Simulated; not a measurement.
# TiSe₂: energy over the lattice constants a and c

Aim: map the energy of TiSe2 (P-3m1, No. 164; 3 atoms in the cell) over two coordinates, and find its wells, ridges and stiffness.

A COD entry behind a cell of this session may itself be a prediction, so a difference from it is no test against experiment.

Method: DFT PBE+D3(BJ), scalar-relativistic, plane waves, PAW.

17 further runs of the same task are left out: 17 set aside as unsound or not needed.

## (1) The system as given

The structure is trigonal, space group P-3m1 (No. 164). Conventional cell: a = 3.481 Å, b = 3.481 Å, c = 5.874 Å, α = 90.00°, β = 90.00°, γ = 120.00°. Around Ti (site symmetry -3m) lie 6 Se at 2.54 Å. Se (site symmetry 3m) has 3 Ti at 2.54 Å as nearest neighbours.

As a file:

```cif
data_structure
_symmetry_space_group_name_H-M 'P-3m1'
_symmetry_Int_Tables_number 164
_cell_length_a 3.4808
_cell_length_b 3.4808
_cell_length_c 5.8735
_cell_angle_alpha 90.000
_cell_angle_beta 90.000
_cell_angle_gamma 120.000
_cell_volume 61.63
loop_
_atom_site_label
_atom_site_type_symbol
_atom_site_symmetry_multiplicity
_atom_site_Wyckoff_symbol
_atom_site_fract_x
_atom_site_fract_y
_atom_site_fract_z
_atom_site_occupancy
Ti1 Ti 1 a 0.00000 0.00000 0.00000 1
Se1 Se 2 d 0.33333 0.66667 0.26464 1
```

This cell was relaxed beforehand with the same method: volume 20.54 Å³/atom, gap on the mesh none (metal).

## (2) Setting up the map

The energy is mapped over the lattice constants a and c of the conventional cell.

The axes are (1) lattice constant a (and b): 7 values from 3.376 to 3.585 Å; (2) lattice constant c: 7 values from 4.60 to 7.14 Å.

Nothing else is relaxed (fractional coordinates fixed). Energies count from the relaxed crystal. Points are written as (first, second).

Of the runs on the grid, 8 are shown in the steps below; the others differ only in the two coordinates.

## (3) The run at (3.446 Å, 6.30 Å)

Input file input.yaml:

```yaml
crystal:
  lattice:
    - [3.446, 0.0, 0.0]
    - [-1.723, 2.9843235414, 0.0]
    - [0.0, 0.0, 6.2964]
  atoms:
    - { symbol: Ti, position: [0.0, 0.0, 0.0] }
    - { symbol: Se, position: [0.3333333333, 0.6666666667, 0.2646433174] }
    - { symbol: Se, position: [0.6666666667, 0.3333333333, 0.7353566826] }
basis:
  ecutwfc: 520.0
kpoints:
  mp_grid: { grid: [15, 15, 8] }
hamiltonian:
  xc: pbe
  dispersion: d3bj
scf:
  occupations: { method: gaussian, width: 0.15 }
output:
  forces: true
  stress: true
  eigenvalues: true
```

Started as:

```sh
dft run input.yaml --threads 2 --pin off --max-ram 4096MiB --backend cpu --events-out ev --progress --plain --runs-dir out
```

Standard output (excerpt; [...] marks lines left out):

```text
Warning: RAYON_NUM_THREADS=2 ignored (pool sized by the plan → 2); use --threads N
[...]
Pseudopotentials: kind: paw
Pseudopotential: Ti, paw, valence charge 12, recommended cutoff 420 eV (normal), Ti.paw
Pseudopotential: Se, paw, valence charge 16, recommended cutoff 420 eV (normal), Se.paw
Functional definition: PBE
[...]
Crystal: 3 atoms, lattice volume = 64.752 Å³
Basis set: ecut = 520 eV, 1751 PW (Γ), exchange–correlation on 54×54×96 points (8 copies of the dense FFT grid, shifted against one another)
Bands: 27, of which v1, the nominal top of the filled ones, is band 22 counted from 1 (21 counted from 0)
Symmetry: 12 space group operations
Space group: P-3m1 (ITA 164), of the structure as read, at distance tolerance 4.0e-5 Å
k-points: 192 of 1800
[...]
SCF iter   1: F=—  HF=-13442.363316 eV  |F-HF|=—  |Δ(HF+E_count)|=         —  Δρ=2.23e-3  dr2=7.55e-3  ethr=1.77e-3  ⟨swp⟩=5.0  Hψ=18659  notcnv=0
[...]
SCF iter   6: F=-13442.363690 eV  HF=-13442.363690 eV  |F-HF|=1.32e-8  |Δ(HF+E_count)|=   9.41e-8  Δρ=3.43e-6  dr2=1.90e-8  ethr=2.27e-10  ⟨swp⟩=5.6  Hψ=20144  notcnv=0
[...]
SCF converged after 6 iterations
Free energy (F): -13442.363690 eV
[...]
E sigma→0 (E₀):  -13442.357343 eV
Entropy (-TS):   -0.012694 eV (-4.231 meV/atom)
Fermi energy:    9.711607 eV
[...]
--- Forces (eV/Å), atoms counted from 1 ---
  atom   1  Ti     0.00000000    -0.00000000     0.00000000
  atom   2  Se    -0.00000000    -0.00000000    -0.88578827
  atom   3  Se     0.00000000     0.00000000     0.88578827
[...]
--- Stress (GPa, compression-positive) ---
       -2.222866      -0.000000      -0.000000
        0.000000      -2.222866       0.000000
       -0.000000       0.000000      -8.663787
  P = ⅓ Tr σ = -4.3698 GPa (-43.698 kbar)
--- Band table (eV; the first three rows and the last of 192) ---
  k-point 0: bands = ["-47.7684", "-37.6033", "-37.6033", "-37.6032", "-37.6032", "-37.5893", "-37.5893", "-37.5889", "-37.5889", "-37.5819", "-37.5814", "-23.9830", "-23.9748", "-23.9748", "-4.2098", "-3.0154", "4.2934", "8.0190", "8.0190", "9.4698", "10.0728", "10.3731", "10.3731", [...]
[...]
```

Run time: 8.7 s. Hardware: 2 threads of Arm Neoverse V2, shared host; peak memory 0.61 GiB.

Energy on the map's scale: 38 meV/atom.

## (4) Point (3.585 Å, 6.30 Å)

input.yaml, as its differences from that of step 3:

```diff
@@ -2,4 +2,4 @@
   lattice:
-    - [3.446, 0.0, 0.0]
-    - [-1.723, 2.9843235414, 0.0]
+    - [3.5852, 0.0, 0.0]
+    - [-1.7926, 3.1048742776, 0.0]
     - [0.0, 0.0, 6.2964]
```

Started as:

```sh
dft run input.yaml --threads 2 --pin off --max-ram 4096MiB --backend cpu --events-out ev --progress --plain --runs-dir out
```

Standard output (excerpt; [...] marks lines left out):

```text
[...]
SCF converged after 6 iterations
Free energy (F): -13442.190535 eV
[...]
E sigma→0 (E₀):  -13442.184994 eV
Entropy (-TS):   -0.011081 eV (-3.694 meV/atom)
Fermi energy:    8.557447 eV
[...]
--- Forces (eV/Å), atoms counted from 1 ---
  atom   1  Ti     0.00000000    -0.00000000     0.00000000
  atom   2  Se     0.00000000    -0.00000000    -1.29406788
  atom   3  Se     0.00000000     0.00000000     1.29406788
[...]
--- Stress (GPa, compression-positive) ---
       -7.803084      -0.000000       0.000000
        0.000000      -7.803084      -0.000000
        0.000000       0.000000     -11.328450
  P = ⅓ Tr σ = -8.9782 GPa (-89.782 kbar)
--- Band table (eV; the first three rows and the last of 192) ---
  k-point 0: bands = ["-49.1732", "-38.6482", "-38.6482", "-38.6482", "-38.6482", "-38.6393", "-38.6393", "-38.6389", "-38.6389", "-38.6341", "-38.6337", "-25.3720", "-25.3720", "-25.3538", "-4.9194", "-3.8124", "3.5904", "6.7905", "6.7905", "8.5116", "9.0307", "9.0923", "9.0923", [...]
[...]
```

It took 9.1 s on 2 threads of Arm Neoverse V2, shared host; peak memory 0.62 GiB.

Energy on the map's scale: 95 meV/atom.

## (5) Point (3.446 Å, 7.14 Å)

input.yaml, as its differences from that of step 4:

```diff
@@ -2,5 +2,5 @@
   lattice:
-    - [3.5852, 0.0, 0.0]
-    - [-1.7926, 3.1048742776, 0.0]
-    - [0.0, 0.0, 6.2964]
+    - [3.446, 0.0, 0.0]
+    - [-1.723, 2.9843235414, 0.0]
+    - [0.0, 0.0, 7.1422]
   atoms:
```

Started as:

```sh
dft run input.yaml --threads 2 --pin off --max-ram 4096MiB --backend cpu --events-out ev --progress --plain --runs-dir out
```

Standard output (excerpt; [...] marks lines left out):

```text
[...]
SCF converged after 6 iterations
Free energy (F): -13441.486953 eV
[...]
E sigma→0 (E₀):  -13441.477446 eV
Entropy (-TS):   -0.019013 eV (-6.338 meV/atom)
Fermi energy:    8.043497 eV
[...]
--- Forces (eV/Å), atoms counted from 1 ---
  atom   1  Ti    -0.00000000    -0.00000000     0.00000000
  atom   2  Se    -0.00000000    -0.00000000    -2.42807339
  atom   3  Se     0.00000000     0.00000000     2.42807339
[...]
--- Stress (GPa, compression-positive) ---
       -6.290398      -0.000000      -0.000000
       -0.000000      -6.290398       0.000000
       -0.000000       0.000000     -22.240396
  P = ⅓ Tr σ = -11.6071 GPa (-116.071 kbar)
--- Band table (eV; the first three rows and the last of 192) ---
  k-point 0: bands = ["-49.5991", "-39.3259", "-39.3259", "-39.3258", "-39.3258", "-39.3127", "-39.3127", "-39.3126", "-39.3126", "-39.3070", "-39.3069", "-25.7919", "-25.7919", "-25.7605", "-5.4131", "-4.7782", "3.0525", "6.7899", "7.0980", "7.0980", "8.0082", "8.7719", "8.7719", [...]
[...]
```

Run time: 9.6 s. Hardware: 2 threads of Arm Neoverse V2, shared host; peak memory 0.64 GiB.

Energy on the map's scale: 330 meV/atom.

## (6) Grid point (3.585 Å, 7.14 Å)

input.yaml, as its differences from that of step 5:

```diff
@@ -2,4 +2,4 @@
   lattice:
-    - [3.446, 0.0, 0.0]
-    - [-1.723, 2.9843235414, 0.0]
+    - [3.5852, 0.0, 0.0]
+    - [-1.7926, 3.1048742776, 0.0]
     - [0.0, 0.0, 7.1422]
```

Started as:

```sh
dft run input.yaml --threads 2 --pin off --max-ram 4096MiB --backend cpu --events-out ev --progress --plain --runs-dir out
```

Standard output (excerpt; [...] marks lines left out):

```text
[...]
SCF converged after 6 iterations
Free energy (F): -13441.179329 eV
[...]
E sigma→0 (E₀):  -13441.169770 eV
Entropy (-TS):   -0.019117 eV (-6.372 meV/atom)
Fermi energy:    6.978082 eV
[...]
--- Forces (eV/Å), atoms counted from 1 ---
  atom   1  Ti     0.00000000     0.00000000     0.00000000
  atom   2  Se    -0.00000000    -0.00000000    -2.61403099
  atom   3  Se     0.00000000     0.00000000     2.61403099
[...]
--- Stress (GPa, compression-positive) ---
       -9.743902      -0.000000      -0.000000
       -0.000000      -9.743902       0.000000
       -0.000000       0.000000     -22.002424
  P = ⅓ Tr σ = -13.8301 GPa (-138.301 kbar)
--- Band table (eV; the first three rows and the last of 192) ---
  k-point 0: bands = ["-50.8814", "-40.2638", "-40.2638", "-40.2638", "-40.2638", "-40.2563", "-40.2563", "-40.2562", "-40.2562", "-40.2526", "-40.2525", "-27.0734", "-27.0734", "-27.0180", "-6.0429", "-5.4552", "2.4167", "5.9194", "5.9194", "6.0279", "7.1173", "7.5694", "7.5694", [...]
[...]
```

It took 10 s on 2 threads of Arm Neoverse V2, shared host; peak memory 0.66 GiB.

That is 432 meV/atom from the zero.

## (7) Grid point (3.411 Å, 6.30 Å)

input.yaml, as its differences from that of step 6:

```diff
@@ -2,5 +2,5 @@
   lattice:
-    - [3.5852, 0.0, 0.0]
-    - [-1.7926, 3.1048742776, 0.0]
-    - [0.0, 0.0, 7.1422]
+    - [3.4111, 0.0, 0.0]
+    - [-1.70555, 2.9540992548, 0.0]
+    - [0.0, 0.0, 6.2964]
   atoms:
```

Started as:

```sh
dft run input.yaml --threads 2 --pin off --max-ram 4096MiB --backend cpu --events-out ev --progress --plain --runs-dir out
```

Standard output (excerpt; [...] marks lines left out):

```text
[...]
SCF converged after 6 iterations
Free energy (F): -13442.374849 eV
[...]
E sigma→0 (E₀):  -13442.368285 eV
Entropy (-TS):   -0.013129 eV (-4.376 meV/atom)
Fermi energy:    10.026043 eV
[...]
--- Forces (eV/Å), atoms counted from 1 ---
  atom   1  Ti     0.00000000     0.00000000     0.00000000
  atom   2  Se     0.00000000    -0.00000000    -0.76117112
  atom   3  Se    -0.00000000     0.00000000     0.76117112
[...]
--- Stress (GPa, compression-positive) ---
       -0.488375       0.000000      -0.000000
        0.000000      -0.488375      -0.000000
        0.000000      -0.000000      -7.734893
  P = ⅓ Tr σ = -2.9039 GPa (-29.039 kbar)
--- Band table (eV; the first three rows and the last of 192) ---
  k-point 0: bands = ["-47.3894", "-37.3237", "-37.3237", "-37.3236", "-37.3236", "-37.3081", "-37.3081", "-37.3077", "-37.3077", "-37.3001", "-37.2996", "-23.6153", "-23.5967", "-23.5967", "-4.0222", "-2.8061", "4.4853", "8.3551", "8.3551", "9.7217", "10.3431", "10.7198", "10.7198", [...]
[...]
```

Run time: 8.4 s. Hardware: 2 threads of Arm Neoverse V2, shared host; peak memory 0.6 GiB.

On the map this point reads 34 meV/atom.

## (8) Point (3.411 Å, 7.14 Å)

input.yaml, as its differences from that of step 7:

```diff
@@ -4,3 +4,3 @@
     - [-1.70555, 2.9540992548, 0.0]
-    - [0.0, 0.0, 6.2964]
+    - [0.0, 0.0, 7.1422]
   atoms:
```

Started as:

```sh
dft run input.yaml --threads 2 --pin off --max-ram 4096MiB --backend cpu --events-out ev --progress --plain --runs-dir out
```

Standard output (excerpt; [...] marks lines left out):

```text
Warning: RAYON_NUM_THREADS=2 ignored (pool sized by the plan → 2); use --threads N
[...]
[... 4 set-up lines as earlier in the session ...]
[...]
Crystal: 3 atoms, lattice volume = 71.970 Å³
Basis set: ecut = 520 eV, 1983 PW (Γ), exchange–correlation on 54×54×108 points (8 copies of the dense FFT grid, shifted against one another)
Bands: 27, of which v1, the nominal top of the filled ones, is band 22 counted from 1 (21 counted from 0)
[... 1 set-up line as earlier in the session ...]
Space group: P-3m1 (ITA 164), of the structure as read, at distance tolerance 4.2e-5 Å
k-points: 192 of 1800
[...]
SCF iter   1: F=—  HF=-13441.540667 eV  |F-HF|=—  |Δ(HF+E_count)|=         —  Δρ=3.42e-3  dr2=1.78e-2  ethr=1.77e-3  ⟨swp⟩=5.0  Hψ=18430  notcnv=0
[...]
SCF iter   6: F=-13441.540157 eV  HF=-13441.540157 eV  |F-HF|=2.12e-8  |Δ(HF+E_count)|=   3.31e-7  Δρ=7.35e-6  dr2=2.31e-8  ethr=2.27e-10  ⟨swp⟩=5.3  Hψ=19481  notcnv=0
[...]
SCF converged after 6 iterations
Free energy (F): -13441.540157 eV
[...]
E sigma→0 (E₀):  -13441.530231 eV
Entropy (-TS):   -0.019853 eV (-6.618 meV/atom)
Fermi energy:    8.329719 eV
[...]
--- Forces (eV/Å), atoms counted from 1 ---
  atom   1  Ti     0.00000000    -0.00000000     0.00000000
  atom   2  Se    -0.00000000     0.00000000    -2.36212022
  atom   3  Se     0.00000000     0.00000000     2.36212022
[...]
--- Stress (GPa, compression-positive) ---
       -5.211025      -0.000000      -0.000000
       -0.000000      -5.211025      -0.000000
       -0.000000      -0.000000     -22.132896
  P = ⅓ Tr σ = -10.8516 GPa (-108.516 kbar)
--- Band table (eV; the first three rows and the last of 192) ---
[... band rows left out ...]
[...]
```

Wall time 9.5 s (2 threads of Arm Neoverse V2, shared host); peak memory 0.63 GiB.

That is 312 meV/atom from the zero.

## (9) Point (3.516 Å, 6.72 Å)

input.yaml, as its differences from that of step 8:

```diff
@@ -2,5 +2,5 @@
   lattice:
-    - [3.4111, 0.0, 0.0]
-    - [-1.70555, 2.9540992548, 0.0]
-    - [0.0, 0.0, 7.1422]
+    - [3.5156, 0.0, 0.0]
+    - [-1.7578, 3.0445989095, 0.0]
+    - [0.0, 0.0, 6.7193]
   atoms:
```

Started as:

```sh
dft run input.yaml --threads 2 --pin off --max-ram 4096MiB --backend cpu --events-out ev --progress --plain --runs-dir out
```

Standard output (excerpt; [...] marks lines left out):

```text
Warning: RAYON_NUM_THREADS=2 ignored (pool sized by the plan → 2); use --threads N
[...]
[... 4 set-up lines as earlier in the session ...]
[...]
Crystal: 3 atoms, lattice volume = 71.921 Å³
Basis set: ecut = 520 eV, 1945 PW (Γ), exchange–correlation on 54×54×100 points (8 copies of the dense FFT grid, shifted against one another)
Bands: 27, of which v1, the nominal top of the filled ones, is band 22 counted from 1 (21 counted from 0)
[... 2 set-up lines as earlier in the session ...]
k-points: 192 of 1800
[...]
SCF iter   1: F=—  HF=-13441.909925 eV  |F-HF|=—  |Δ(HF+E_count)|=         —  Δρ=1.77e-3  dr2=2.94e-3  ethr=1.77e-3  ⟨swp⟩=5.1  Hψ=18559  notcnv=0
[...]
SCF iter   6: F=-13441.910839 eV  HF=-13441.910839 eV  |F-HF|=3.06e-9  |Δ(HF+E_count)|=   5.16e-8  Δρ=2.96e-6  dr2=9.85e-9  ethr=2.27e-10  ⟨swp⟩=4.6  Hψ=16718  notcnv=0
[...]
SCF converged after 6 iterations
Free energy (F): -13441.910839 eV
[...]
E sigma→0 (E₀):  -13441.902847 eV
Entropy (-TS):   -0.015984 eV (-5.328 meV/atom)
Fermi energy:    8.250014 eV
[...]
--- Forces (eV/Å), atoms counted from 1 ---
  atom   1  Ti     0.00000000     0.00000000     0.00000000
  atom   2  Se     0.00000000     0.00000000    -1.91008876
  atom   3  Se     0.00000000     0.00000000     1.91008876
[...]
--- Stress (GPa, compression-positive) ---
       -7.202290       0.000000       0.000000
       -0.000000      -7.202290       0.000000
        0.000000       0.000000     -17.123497
  P = ⅓ Tr σ = -10.5094 GPa (-105.094 kbar)
--- Band table (eV; the first three rows and the last of 192) ---
[... band rows left out ...]
[...]
```

It took 9.4 s on 2 threads of Arm Neoverse V2, shared host; peak memory 0.63 GiB.

That is 189 meV/atom from the zero.

## (10) Point (3.550 Å, 7.14 Å)

input.yaml, as its differences from that of step 9:

```diff
@@ -2,5 +2,5 @@
   lattice:
-    - [3.5156, 0.0, 0.0]
-    - [-1.7578, 3.0445989095, 0.0]
-    - [0.0, 0.0, 6.7193]
+    - [3.5504, 0.0, 0.0]
+    - [-1.7752, 3.0747365936, 0.0]
+    - [0.0, 0.0, 7.1422]
   atoms:
```

Started as:

```sh
dft run input.yaml --threads 2 --pin off --max-ram 4096MiB --backend cpu --events-out ev --progress --plain --runs-dir out
```

Standard output (excerpt; [...] marks lines left out):

```text
[...]
SCF converged after 6 iterations
Free energy (F): -13441.269271 eV
[...]
E sigma→0 (E₀):  -13441.259827 eV
Entropy (-TS):   -0.018888 eV (-6.296 meV/atom)
Fermi energy:    7.234355 eV
[...]
--- Forces (eV/Å), atoms counted from 1 ---
  atom   1  Ti     0.00000000     0.00000000     0.00000000
  atom   2  Se    -0.00000000    -0.00000000    -2.57659529
  atom   3  Se     0.00000000     0.00000000     2.57659529
[...]
--- Stress (GPa, compression-positive) ---
       -9.005320       0.000000      -0.000000
        0.000000      -9.005320      -0.000000
       -0.000000      -0.000000     -22.133580
  P = ⅓ Tr σ = -13.3814 GPa (-133.814 kbar)
--- Band table (eV; the first three rows and the last of 192) ---
  k-point 0: bands = ["-50.5748", "-40.0387", "-40.0387", "-40.0387", "-40.0387", "-40.0300", "-40.0300", "-40.0299", "-40.0299", "-40.0258", "-40.0257", "-26.7673", "-26.7673", "-26.7171", "-5.8896", "-5.2900", "2.5678", "6.1994", "6.1994", "6.2126", "7.3353", "7.8562", "7.8562", [...]
[...]
```

Wall time 10 s (2 threads of Arm Neoverse V2, shared host); peak memory 0.66 GiB.

Energy on the map's scale: 402 meV/atom.

## (11) Energy over the grid

49 points were computed. Energies in meV/atom, from the relaxed crystal:

```
lattice constant c (Å) ↓, lattice constant a (and b) (Å) →  3.376  3.411  3.446  3.481  3.516  3.550  3.585
                                                      7.14    298    312    330    351    375    402    432
                                                      6.72    133    141    153    169    189    212    238
                                                      6.30     35     34     38     46     58     75     95
                                                      5.87     24     10      3      0      2     10     21
                                                      5.45    126     96     72     55     44     38     37
                                                      5.03    382    330    285    248    218    194    176
                                                      4.60    854    771    697    631    573    523    479
```

On the same grid, largest force on an atom (eV/Å):

| lattice constant c (Å) ↓, lattice constant a (and b) (Å) → | 3.376 | 3.411 | 3.446 | 3.481 | 3.516 | 3.550 | 3.585 |
| --- | --- | --- | --- | --- | --- | --- | --- |
| 7.14 | 2.29 | 2.36 | 2.43 | 2.48 | 2.53 | 2.58 | 2.61 |
| 6.72 | 1.58 | 1.67 | 1.76 | 1.84 | 1.91 | 1.98 | 2.04 |
| 6.30 | 0.63 | 0.76 | 0.89 | 1.00 | 1.11 | 1.20 | 1.29 |
| 5.87 | 0.51 | 0.33 | 0.16 | 0.00 | 0.15 | 0.29 | 0.42 |
| 5.45 | 1.77 | 1.53 | 1.30 | 1.09 | 0.89 | 0.69 | 0.52 |
| 5.03 | 3.05 | 2.74 | 2.44 | 2.16 | 1.89 | 1.64 | 1.40 |
| 4.60 | 4.12 | 3.72 | 3.33 | 2.98 | 2.64 | 2.32 | 2.02 |

The pressure (GPa) at each point:

```tsv
lattice constant c (Å) ↓, lattice constant a (and b) (Å) →	3.376	3.411	3.446	3.481	3.516	3.550	3.585
7.14	−10	−11	−12	−12	−13	−13	−14
6.72	−6	−8	−9	−10	−11	−11	−12
6.30	−1	−3	−4	−6	−7	−8	−9
5.87	6	4	2	0	−2	−3	−5
5.45	16	13	11	8	6	4	2
5.03	31	27	24	20	17	14	12
4.60	53	48	43	38	34	30	27
```

## (12) What came out

```
                       quantity                                                                             value
                   lowest point                                                     (3.481 Å, 5.87 Å), 0 meV/atom
         highest computed point                                  (3.376 Å, 4.60 Å), 854 meV/atom above the lowest
largest force on an atom (eV/Å)  0.00 at (3.481 Å, 5.87 Å) to 4.12 at (3.376 Å, 4.60 Å); 0.00 at the lowest point
                 pressure (GPa)        −14 at (3.585 Å, 7.14 Å) to 53 at (3.376 Å, 4.60 Å); 0 at the lowest point
            time for all points                                                 7.5 min on 2 threads, shared host
```

**Reading.** The lowest computed point is at (3.481 Å, 5.87 Å), which is the relaxed crystal itself. The grid shows no other well, apart from its symmetry copies. The highest computed point, (3.376 Å, 4.60 Å), lies 854 meV/atom above the lowest. Round the minimum the valley is somewhat tilted: raising lattice constant a (and b) shifts the best value of lattice constant c downwards (coupling k₁₂/√(k₁₁k₂₂) about 0.6). A rigid map gives upper bounds: relaxing the other coordinates can only lower a point.
